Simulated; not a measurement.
# BaBiClO2: one candidate structure, part 2 of 3

Where does BaBiClO2 go from the start given, structure listed in a database for this formula (Cmcm, No. 63)?

DFT PBE, scalar-relativistic, plane waves, PAW.

**3. Relaxing cell and atoms**

The input, input.yaml:

```yaml
crystal:
  lattice:
    - [2.997008, -6.695921, 0.0]
    - [2.997008, 6.695921, 0.0]
    - [0.0, 0.0, 5.78393]
  atoms:
    - { symbol: Ba, position: [0.617443, 0.382557, 0.25] }
    - { symbol: Ba, position: [0.382557, 0.617443, 0.75] }
    - { symbol: Bi, position: [0.925932, 0.074068, 0.25] }
    - { symbol: Bi, position: [0.074068, 0.925932, 0.75] }
    - { symbol: Cl, position: [0.254142, 0.745858, 0.25] }
    - { symbol: Cl, position: [0.745858, 0.254142, 0.75] }
    - { symbol: O, position: [0.772374, 0.772374, 0.0] }
    - { symbol: O, position: [0.227626, 0.227626, 0.0] }
    - { symbol: O, position: [0.772374, 0.772374, 0.5] }
    - { symbol: O, position: [0.227626, 0.227626, 0.5] }
basis:
  ecutwfc: 420
kpoints:
  mp_grid: { grid: [4, 4, 4] }
hamiltonian:
  xc: pbe
scf:
  occupations: { method: gaussian, width: 0.02 }
output:
  forces: true
  stress: true
  eigenvalues: true
relax:
  adjacent_minimum: "off"
  f_tol: 0.01
  max_steps: 80
  cell: { stress_tol: 0.05 }
```

Launch:

```sh
> dft run input.yaml --threads 1 --pin off --max-ram 2560MiB --backend cpu --events-out ev --progress --plain --runs-dir out
```

What it wrote:

```text
Warning: RAYON_NUM_THREADS=1 ignored (pool sized by the plan → 1); use --threads N
Engine: dft, x86_64-unknown-linux-gnu
Pseudopotentials: kind: paw
Pseudopotential: Ba, paw, valence charge 10, recommended cutoff 420 eV (normal), Ba.paw
Pseudopotential: Bi, paw, valence charge 15, recommended cutoff 420 eV (normal), Bi.paw
Pseudopotential: Cl, paw, valence charge 7, recommended cutoff 420 eV (normal), Cl.paw
Pseudopotential: O, paw, valence charge 6, recommended cutoff 420 eV (normal), O.paw
Functional definition: PBE
  parameter kappa = 0.804
  parameter beta = 0.06672455060314922
  exchange = pbe_x(kappa = kappa, mu = beta*pi^2/3)
  correlation = pbe_c(beta = beta)
Crystal: 10 atoms, lattice volume = 232.141 Å³
Basis set: ecut = 420 eV, 4527 PW (Γ), exchange–correlation on 100×100×80 points (8 copies of the dense FFT grid, shifted against one another)
Bands: 54, of which v1, the nominal top of the filled ones, is band 44 counted from 1 (43 counted from 0)
Symmetry: 8 space group operations
Space group: Cmcm (ITA 63), of the structure as read, at distance tolerance 6.1e-5 Å
k-points: 21 of 64
Non-local potential: Ba, projectors of the file, l = 0: 3, l = 1: 2, l = 2: 2, l = 3: 2
Non-local potential: Bi, projectors of the file, l = 0: 2, l = 1: 2, l = 2: 2, l = 3: 2
Non-local potential: Cl, projectors of the file, l = 0: 2, l = 1: 2, l = 2: 2
Non-local potential: O, projectors of the file, l = 0: 2, l = 1: 2, l = 2: 1
PAW form: soft (Blöchl's): semilocal exchange-correlation on the pseudo side does not see the compensation charge
PAW one-centre angular grid: Ba, 194 points (default); XC on 64 Gauss nodes
PAW one-centre angular grid: Bi, 590 points (default); XC on 64 Gauss nodes
PAW one-centre angular grid: Cl, 110 points (default); XC on 64 Gauss nodes
PAW one-centre angular grid: O, 110 points (default); XC on 64 Gauss nodes
Initial density: superposition of atomic densities (neutral atoms: chi_scale 0, normalization atom), corrected by the library's trained network
Initial wavefunctions: pseudopotential atomic-orbital guess
Functional: x = pbe(κ = 0.804, μ = 0.2195149727645171), c = pbe(β = 0.06672455060314922)
SCF iter   1: F=—  HF=-41131.228394 eV  |F-HF|=—  |Δ(HF+E_count)|=         —  Δρ=1.24e-3  dr2=3.55e-3  ethr=1.77e-3  ⟨swp⟩=9.2  Hψ=5733  notcnv=0  defer=1
preconditioner: auto → Resta (q_TF=auto, 2.321 Å⁻¹)  ε∞=3.1  [insulator: Δε(μ)=3.217 eV  Ē_g=15.364 eV  σ=0.020 eV  W_gap=1.00  n_scr=46 (ndim 8)  ℏωp=22.3 eV  f_vac=0.012  D(μ)=0.00/eV (n_scr^D=0)  ε∞_Penn≈3.1]
SCF iter   2: F=—  HF=-41131.229584 eV  |F-HF|=—  |Δ(HF+E_count)|=   1.19e-3  Δρ=6.09e-4  dr2=9.21e-4  ethr=4.04e-6  ⟨swp⟩=2.4  Hψ=2371  notcnv=0  defer=97
SCF iter   3: F=—  HF=-41131.230020 eV  |F-HF|=—  |Δ(HF+E_count)|=   4.37e-4  Δρ=3.60e-4  dr2=2.46e-4  ethr=1.05e-6  ⟨swp⟩=2.0  Hψ=1581  notcnv=0  defer=97
SCF iter   4: F=—  HF=-41131.230117 eV  |F-HF|=—  |Δ(HF+E_count)|=   9.61e-5  Δρ=1.31e-4  dr2=4.40e-5  ethr=2.79e-7  ⟨swp⟩=2.1  Hψ=1698  notcnv=0  defer=97
SCF iter   5: F=—  HF=-41131.229877 eV  |F-HF|=—  |Δ(HF+E_count)|=   2.40e-4  Δρ=3.47e-5  dr2=3.09e-6  ethr=5.00e-8  ⟨swp⟩=2.0  Hψ=1427  notcnv=0  defer=97
SCF iter   6: F=—  HF=-41131.229879 eV  |F-HF|=—  |Δ(HF+E_count)|=   2.62e-6  Δρ=8.21e-6  dr2=1.53e-7  ethr=3.51e-9  ⟨swp⟩=2.0  Hψ=1581  notcnv=0  defer=97
SCF iter   7: F=-41131.229879 eV  HF=-41131.229879 eV  |F-HF|=9.57e-9  |Δ(HF+E_count)|=   1.93e-7  Δρ=1.71e-6  dr2=6.96e-9  ethr=1.14e-10  ⟨swp⟩=11.4  Hψ=5771  notcnv=0
SCF 1 converged in 7 iterations: F = -41131.229879 eV  dr2 = 6.96e-9
relax step   1: F+E_penalty+E_count = -41131.22987942 eV  Δ(F+E_penalty+E_count) = +0.000e0 eV  max|allowed force component| = 1.582e-1 eV/Å  Δτ_max = 0.0000 Å  P = -0.699 GPa  Ω = 232.141 Å³  (7 SCF iters, dr2 threshold 1.00e-7 eV, accepted)
Crystal: 10 atoms, lattice volume = 227.969 Å³
Basis set: ecut = 420 eV, 4481 PW (Γ), exchange–correlation on 100×100×80 points (8 copies of the dense FFT grid, shifted against one another)
Initial density: handed on by an earlier stage of this run
Initial wavefunctions: those handed on with the density
iter 1 solved again at ethr=8.97e-5 eV; its pass at ethr=3.10e-3 eV (dr2=7.89e-2 eV) is discarded
SCF iter   1: F=—  HF=-41131.234161 eV  |F-HF|=—  |Δ(HF+E_count)|=         —  Δρ=4.08e-3  dr2=8.07e-2  ethr=8.97e-5  ⟨swp⟩=2.8  Hψ=5629  notcnv=0
preconditioner: auto → Resta (q_TF=auto, 2.328 Å⁻¹)  ε∞=3.1  [insulator: Δε(μ)=3.333 eV  Ē_g=15.469 eV  σ=0.020 eV  W_gap=1.00  n_scr=46 (ndim 8)  ℏωp=22.5 eV  f_vac=0.007  D(μ)=0.00/eV (n_scr^D=0)  ε∞_Penn≈3.1]
SCF iter   2: F=—  HF=-41131.216894 eV  |F-HF|=—  |Δ(HF+E_count)|=   1.73e-2  Δρ=1.72e-3  dr2=1.77e-2  ethr=8.97e-5  ⟨swp⟩=3.1  Hψ=1459  notcnv=0
SCF iter   3: F=—  HF=-41131.212765 eV  |F-HF|=—  |Δ(HF+E_count)|=   4.13e-3  Δρ=3.46e-4  dr2=2.80e-4  ethr=2.01e-5  ⟨swp⟩=3.5  Hψ=2124  notcnv=0
SCF iter   4: F=—  HF=-41131.212510 eV  |F-HF|=—  |Δ(HF+E_count)|=   2.55e-4  Δρ=8.67e-5  dr2=3.38e-5  ethr=3.18e-7  ⟨swp⟩=2.0  Hψ=2044  notcnv=0
SCF iter   5: F=—  HF=-41131.212516 eV  |F-HF|=—  |Δ(HF+E_count)|=   5.94e-6  Δρ=2.35e-5  dr2=1.54e-6  ethr=3.84e-8  ⟨swp⟩=2.0  Hψ=1678  notcnv=0
SCF iter   6: F=-41131.212518 eV  HF=-41131.212518 eV  |F-HF|=5.04e-8  |Δ(HF+E_count)|=   1.78e-6  Δρ=7.78e-6  dr2=1.93e-7  ethr=1.14e-9  ⟨swp⟩=8.2  Hψ=5304  notcnv=0
SCF 2 converged in 6 iterations: F = -41131.212518 eV  dr2 = 1.93e-7
relax step   2: F+E_penalty+E_count = -41131.21251813 eV  Δ(F+E_penalty+E_count) = +1.736e-2 eV  max|allowed force component| = 4.277e-1 eV/Å  Δτ_max = 0.0614 Å  P = +1.079 GPa  Ω = 227.969 Å³  energy of the carried Pulay correction = +5.913e-3 eV  (6 SCF iters, dr2 threshold 1.00e-6 eV, rejected (line search))
Crystal: 10 atoms, lattice volume = 229.656 Å³
Basis set: ecut = 420 eV, 4485 PW (Γ), exchange–correlation on 100×100×80 points (8 copies of the dense FFT grid, shifted against one another)
iter 1 solved again at ethr=4.33e-5 eV; its pass at ethr=3.10e-3 eV (dr2=3.81e-2 eV) is discarded
SCF iter   1: F=—  HF=-41131.250974 eV  |F-HF|=—  |Δ(HF+E_count)|=         —  Δρ=3.05e-3  dr2=3.89e-2  ethr=4.33e-5  ⟨swp⟩=3.0  Hψ=5527  notcnv=0
preconditioner: auto → Resta (q_TF=auto, 2.325 Å⁻¹)  ε∞=3.1  [insulator: Δε(μ)=3.206 eV  Ē_g=15.394 eV  σ=0.020 eV  W_gap=1.00  n_scr=46 (ndim 8)  ℏωp=22.5 eV  f_vac=0.010  D(μ)=0.00/eV (n_scr^D=0)  ε∞_Penn≈3.1]
SCF iter   2: F=—  HF=-41131.242927 eV  |F-HF|=—  |Δ(HF+E_count)|=   8.05e-3  Δρ=1.57e-3  dr2=6.27e-3  ethr=4.33e-5  ⟨swp⟩=3.3  Hψ=2033  notcnv=0
SCF iter   3: F=—  HF=-41131.241575 eV  |F-HF|=—  |Δ(HF+E_count)|=   1.35e-3  Δρ=7.32e-4  dr2=1.78e-3  ethr=7.12e-6  ⟨swp⟩=2.6  Hψ=1929  notcnv=0
SCF iter   4: F=—  HF=-41131.241248 eV  |F-HF|=—  |Δ(HF+E_count)|=   3.27e-4  Δρ=1.74e-4  dr2=5.70e-5  ethr=2.02e-6  ⟨swp⟩=2.0  Hψ=1713  notcnv=0
SCF iter   5: F=—  HF=-41131.241164 eV  |F-HF|=—  |Δ(HF+E_count)|=   8.40e-5  Δρ=2.44e-5  dr2=1.43e-6  ethr=6.48e-8  ⟨swp⟩=2.0  Hψ=1985  notcnv=0
SCF iter   6: F=—  HF=-41131.241045 eV  |F-HF|=—  |Δ(HF+E_count)|=   1.18e-4  Δρ=5.91e-6  dr2=8.52e-8  ethr=1.63e-9  ⟨swp⟩=2.0  Hψ=1680  notcnv=0
SCF iter   7: F=—  HF=-41131.241046 eV  |F-HF|=—  |Δ(HF+E_count)|=   1.23e-7  Δρ=1.25e-6  dr2=4.35e-9  ethr=9.68e-11  ⟨swp⟩=2.0  Hψ=1949  notcnv=0
SCF iter   8: F=—  HF=-41131.241046 eV  |F-HF|=—  |Δ(HF+E_count)|=   6.04e-9  Δρ=3.72e-7  dr2=3.58e-10  ethr=4.95e-12  ⟨swp⟩=2.0  Hψ=2019  notcnv=0
SCF iter   9: F=-41131.241046 eV  HF=-41131.241046 eV  |F-HF|=1.46e-11  |Δ(HF+E_count)|=  3.57e-10  Δρ=7.45e-8  dr2=1.55e-11  ethr=1.00e-12  ⟨swp⟩=6.5  Hψ=5275  notcnv=0
SCF 3 converged in 9 iterations: F = -41131.241046 eV  dr2 = 1.55e-11
relax step   3: F+E_penalty+E_count = -41131.24104555 eV  Δ(F+E_penalty+E_count) = -1.117e-2 eV  max|allowed force component| = 4.035e-2 eV/Å  Δτ_max = 0.0161 Å  P = -0.067 GPa  Ω = 229.656 Å³  energy of the carried Pulay correction = +3.509e-3 eV  (9 SCF iters, accepted)
[... 11 lines left out ...]
relax step   4: F+E_penalty+E_count = -41131.24142316 eV  Δ(F+E_penalty+E_count) = -3.776e-4 eV  max|allowed force component| = 1.925e-2 eV/Å  Δτ_max = 0.0033 Å  P = +0.011 GPa  Ω = 229.458 Å³  energy of the carried Pulay correction = +3.790e-3 eV  (6 SCF iters, dr2 threshold 1.02e-7 eV, accepted)
[... 11 lines left out ...]
relax step   5: F+E_penalty+E_count = -41131.24136797 eV  Δ(F+E_penalty+E_count) = +5.520e-5 eV  max|allowed force component| = 1.521e-2 eV/Å  Δτ_max = 0.0023 Å  P = +0.019 GPa  Ω = 229.543 Å³  energy of the carried Pulay correction = +3.670e-3 eV  (6 SCF iters, dr2 threshold 2.32e-8 eV, accepted)
[... 12 lines left out ...]
relax step   6: F+E_penalty+E_count = -41131.24143688 eV  Δ(F+E_penalty+E_count) = -6.891e-5 eV  max|allowed force component| = 5.695e-4 eV/Å  Δτ_max = 0.0008 Å  P = +0.002 GPa  Ω = 229.510 Å³  energy of the carried Pulay correction = +3.716e-3 eV  (6 SCF iters, dr2 threshold 1.45e-8 eV, accepted)
Initial wavefunctions: pseudopotential atomic-orbital guess (no wavefunctions were taken with the density)
iter 1 solved again at ethr=2.90e-7 eV; its pass at ethr=3.10e-3 eV (dr2=2.56e-4 eV) is discarded
SCF iter   1: F=—  HF=-41131.238118 eV  |F-HF|=—  |Δ(HF+E_count)|=         —  Δρ=5.75e-5  dr2=1.20e-6  ethr=2.90e-7  ⟨swp⟩=3.3  Hψ=9230  notcnv=0
SCF iter   2: F=—  HF=-41131.237875 eV  |F-HF|=—  |Δ(HF+E_count)|=   2.43e-4  Δρ=2.67e-5  dr2=2.08e-7  ethr=1.37e-9  ⟨swp⟩=2.0  Hψ=2017  notcnv=0
SCF iter   3: F=—  HF=-41131.237876 eV  |F-HF|=—  |Δ(HF+E_count)|=   6.04e-7  Δρ=5.66e-6  dr2=9.24e-9  ethr=2.37e-10  ⟨swp⟩=2.0  Hψ=1806  notcnv=0
iter 4 did not close the SCF: its close was put off for the readings that it lacked (scf_convergence_deferred on its scf_iter line)
SCF iter   4: F=-41131.237876 eV  HF=-41131.237876 eV  |F-HF|=6.55e-11  |Δ(HF+E_count)|=   3.16e-8  Δρ=2.77e-7  dr2=8.10e-11  ethr=1.05e-11  ⟨swp⟩=2.0  Hψ=1864  notcnv=0
iter 5 did not close the SCF: its close was put off for the readings that it lacked (scf_convergence_deferred on its scf_iter line)
SCF iter   5: F=-41131.237876 eV  HF=-41131.237876 eV  |F-HF|=0.00e0  |Δ(HF+E_count)|=  8.73e-11  Δρ=7.14e-8  dr2=1.11e-11  ethr=1.00e-12  ⟨swp⟩=1.0  Hψ=1134  notcnv=0
iter 6 did not close the SCF: its close was put off for the readings that it lacked (scf_convergence_deferred on its scf_iter line)
SCF iter   6: F=-41131.237876 eV  HF=-41131.237876 eV  |F-HF|=0.00e0  |Δ(HF+E_count)|=    0.00e0  Δρ=9.94e-9  dr2=2.32e-13  ethr=1.00e-12  ⟨swp⟩=1.0  Hψ=1134  notcnv=0
iter 7 did not close the SCF: its close was put off for the readings that it lacked (scf_convergence_deferred on its scf_iter line)
SCF iter   7: F=-41131.237876 eV  HF=-41131.237876 eV  |F-HF|=0.00e0  |Δ(HF+E_count)|=    0.00e0  Δρ=3.21e-9  dr2=2.32e-14  ethr=1.00e-12  ⟨swp⟩=1.0  Hψ=1134  notcnv=0
SCF iter   8: F=-41131.237876 eV  HF=-41131.237876 eV  |F-HF|=7.28e-12  |Δ(HF+E_count)|=  1.46e-11  Δρ=1.02e-9  dr2=2.82e-15  ethr=1.00e-12  ⟨swp⟩=2.3  Hψ=2432  notcnv=0
SCF 7 converged in 8 iterations: F = -41131.237876 eV  dr2 = 2.82e-15
relax step   7: F+E_penalty+E_count = -41131.23787570 eV  Δ(F+E_penalty+E_count) = +3.561e-3 eV  max|allowed force component| = 6.054e-4 eV/Å  Δτ_max = 0.0000 Å  P = -0.024 GPa  Ω = 229.510 Å³  stress off target by 3.07e-2 GPa  SCF on the basis re-selected at this cell (its energy is not comparable with the rows above)  (8 SCF iters)
basis re-selected at this cell: Δ(F+E_penalty+E_count) = +3.561e-3 eV, ΔP = -0.025 GPa vs the last step (what re-selecting the basis moved, of the pressure what is left beyond the Pulay correction that the steps carried, after the strain that the cell walked since its last selection, with what the two solves' SCF thresholds leave and, on support functions, any second-order correction that the steps lacked; it is no measure of the basis error at this ecutwfc). This SCF's stress stands 3.07e-2 GPa from its target on what of the cell is left free (relax.cell.stress_tol is 5.00e-2 GPa) and its largest allowed force component is 6.05e-4 eV/Å (relax.f_tol is 1.00e-2 eV/Å): within both
SCF converged after 8 iterations
Free energy (F): -41131.237876 eV
Harris-Foulkes:  -41131.237876 eV  (|F-HF|=7.28e-12)
Internal energy: -41131.237876 eV  (E = F + TS)
E sigma→0 (E₀):  -41131.237876 eV
Fermi energy:    7.917943 eV
--- Per-component energies (eV) ---
  E_band       = -393.091531
  E_kinetic    = 1962.578173
  E_local      = -6917.604511  (includes V_loc(G=0)·N_el)
  E_nonlocal   = 1491.844146
  E_hartree    = 2518.789589
  E_xc         = -1150.542688
  E_vxc        = -1183.255883  (∫ρ·V_xc dr)
  E_paw        = -33731.121076  (= ΣΔE_a)
  E_vpaw       = -784.241567  (= ΣTr[D̂ρ^β])
  E_aug_tail   = 0.008934  (compensation charges beyond the density's cutoff)
  E_ewald      = -5305.190443
  E_smearing   = -0.000000  (= −TS)
  E_closure    = 0.000000  (closes the sum)
  Σ components = -41131.237876   (vs F -41131.237876, Δ=0.00e0)
--- Forces (eV/Å), atoms counted from 1 ---
  atom   1  Ba     0.00000000     0.00060536     0.00000000
  atom   2  Ba     0.00000000    -0.00060536     0.00000000
  atom   3  Bi     0.00000000    -0.00012248     0.00000000
  atom   4  Bi     0.00000000     0.00012248     0.00000000
  atom   5  Cl     0.00000000     0.00000483     0.00000000
  atom   6  Cl     0.00000000    -0.00000483     0.00000000
  atom   7  O     -0.00041570     0.00000000     0.00000000
  atom   8  O      0.00041570     0.00000000     0.00000000
  atom   9  O     -0.00041570     0.00000000     0.00000000
  atom  10  O      0.00041570     0.00000000     0.00000000
  max |Σ_I F_I| component: 1.08e-19 eV/Å
--- Stress (GPa, compression-positive) ---
       -0.019309       0.000000       0.000000
        0.000000      -0.030713       0.000000
        0.000000       0.000000      -0.021583
  P = ⅓ Tr σ = -0.0239 GPa (-0.239 kbar)
--- Band table (eV; the first three rows and the last of 21) ---
  k-point 0: bands = ["-19.0714", "-19.0164", "-15.5587", "-15.5290", "-15.4648", "-15.3509", "-15.3508", "-15.3472", "-15.3319", "-15.3203", "-15.2828", "-15.2797", "-11.2026", "-10.0118", "-9.9922", "-9.1135", "-7.3407", "-7.1581", "-4.4028", "-4.3776", "-4.3263", "-4.2737", "-4.2226", "-3.9845", "-3.3942", "-1.2485", "2.1138", "2.8651", "3.0203", "3.5123", "3.8231", "4.1438", "4.2664", "4.5549", "4.6723", "4.6830", "4.8435", "4.9320", "4.9714", "5.2999", "5.7091", "5.7313", "5.7997", "5.9572", "9.8177", "9.9688", "10.2427", "11.4287", "11.8736", "11.9948", "12.2154", "12.3121", "12.5677", "12.8449"]
  k-point 1: bands = ["-19.0628", "-19.0239", "-15.5468", "-15.5063", "-15.4807", "-15.3684", "-15.3473", "-15.3471", "-15.3454", "-15.3337", "-15.2780", "-15.2699", "-11.0503", "-10.2042", "-9.8919", "-9.2592", "-7.3249", "-7.1948", "-4.4159", "-4.3342", "-4.3020", "-4.2229", "-4.1996", "-4.0400", "-3.0937", "-1.5540", "2.4814", "2.8268", "2.9909", "3.4180", "4.1306", "4.2245", "4.2471", "4.3873", "4.5165", "4.7907", "4.8326", "4.9838", "4.9964", "5.2293", "5.3170", "5.5500", "5.6934", "5.9494", "10.0446", "10.2469", "10.4564", "11.1402", "11.2722", "12.1473", "12.4486", "12.6744", "12.8673", "12.9222"]
  k-point 2: bands = ["-19.0428", "-19.0428", "-15.5157", "-15.5157", "-15.4451", "-15.4451", "-15.3435", "-15.3435", "-15.3398", "-15.3398", "-15.2715", "-15.2715", "-10.6555", "-10.6555", "-9.5882", "-9.5882", "-7.2711", "-7.2711", "-4.3559", "-4.3559", "-4.1954", "-4.1954", "-4.1808", "-4.1808", "-2.3187", "-2.3187", "2.8279", "2.8279", "3.4291", "3.4291", "3.9968", "3.9968", "4.2894", "4.2894", "4.4474", "4.4474", "4.8273", "4.8273", "5.0556", "5.0556", "5.5953", "5.5953", "5.6848", "5.6848", "10.3207", "10.3207", "11.0348", "11.0348", "11.3068", "11.3068", "12.6222", "12.6222", "12.9844", "12.9844"]
  k-point 20: bands = ["-19.0427", "-19.0427", "-15.5156", "-15.5156", "-15.4450", "-15.4450", "-15.3433", "-15.3433", "-15.3398", "-15.3398", "-15.2717", "-15.2717", "-10.6590", "-10.6590", "-9.5889", "-9.5889", "-7.2778", "-7.2778", "-4.2763", "-4.2763", "-4.2188", "-4.2188", "-4.1774", "-4.1774", "-2.3741", "-2.3741", "2.9573", "2.9573", "3.4795", "3.4795", "3.8587", "3.8587", "4.3132", "4.3132", "4.3350", "4.3350", "4.7625", "4.7625", "5.1264", "5.1264", "5.5842", "5.5842", "5.6308", "5.6308", "10.3125", "10.3125", "11.3407", "11.3407", "11.3490", "11.3490", "12.2778", "12.2778", "13.0991", "13.0991"]
--- Relaxed structure (6 steps of the walk, 5 accepted, 1 SCFs on fresh bases) ---
  F+E_penalty+E_count = -41131.23787570 eV   max|allowed force component| = 6.054e-4 eV/Å   (the final SCF, on the basis selected at the relaxed cell)
  cell:  # Å, volume = 229.5103 Å³
    - [2.982415618097419, -6.66615636745068, 0.0]
    - [2.982415618097419, 6.66615636745068, 0.0]
    - [0.0, 0.0, 5.7720288136735745]
  atoms:
    - { symbol: Ba, position: [0.6163274345867318, 0.3836725654132682, 0.25] }
    - { symbol: Ba, position: [0.3836725654132682, 0.6163274345867318, 0.7500000000000001] }
    - { symbol: Bi, position: [0.9254871391974085, 0.07451286080259145, 0.25] }
    - { symbol: Bi, position: [0.07451286080259145, 0.9254871391974085, 0.7500000000000001] }
    - { symbol: Cl, position: [0.2550700405835621, 0.7449299594164379, 0.25] }
    - { symbol: Cl, position: [0.7449299594164379, 0.2550700405835621, 0.7500000000000001] }
    - { symbol: O, position: [0.7719692885587625, 0.7719692885587625, 2.497346023016231e-35] }
    - { symbol: O, position: [0.22803071144123752, 0.22803071144123752, 1.6648973486774874e-35] }
    - { symbol: O, position: [0.7719692885587625, 0.7719692885587625, 0.5] }
    - { symbol: O, position: [0.22803071144123752, 0.22803071144123752, 0.5] }
```

It took 82 s on 1 thread of Intel Xeon Platinum 8559C (Emerald Rapids), shared host; peak memory 0.69 GiB.

Step by step:

```
step  energy from step 1 (eV/cell)  largest force component (eV/Å)  pressure (GPa)  volume (Å³)
   1                        0.0000                          0.1582           -0.70       232.14
   2                        0.0174                          0.4277            1.08       227.97
   3                       -0.0112                          0.0404           -0.07       229.66
   4                       -0.0115                          0.0192            0.01       229.46
   5                       -0.0115                          0.0152            0.02       229.54
   6                       -0.0116                          0.0006            0.00       229.51
   7                       -0.0080                          0.0006           -0.02       229.51
```

Step 1 is the start. Step 7 repeats the geometry before it on a plane-wave basis chosen anew for that cell, so its energy need not be comparable with the rows above. Step 2 was tried and not accepted.

Lengths and angles in the start's conventional setting:

|  | before | after | change |
| --- | --- | --- | --- |
| a (Å) | 5.994 | 5.965 | -0.5 % |
| b (Å) | 13.392 | 13.332 | -0.4 % |
| c (Å) | 5.784 | 5.772 | -0.2 % |
| volume (Å³/atom) | 23.21 | 22.95 | -1.1 % |
| shortest distance (Å) | 2.222 | 2.218 | -0.2 % |
| space group (0.01 Å) | Cmcm | Cmcm | same |

The run keeps the 8 symmetry operations of the start, so it could not have lowered the symmetry.

(Continued in part 3 of 3.)
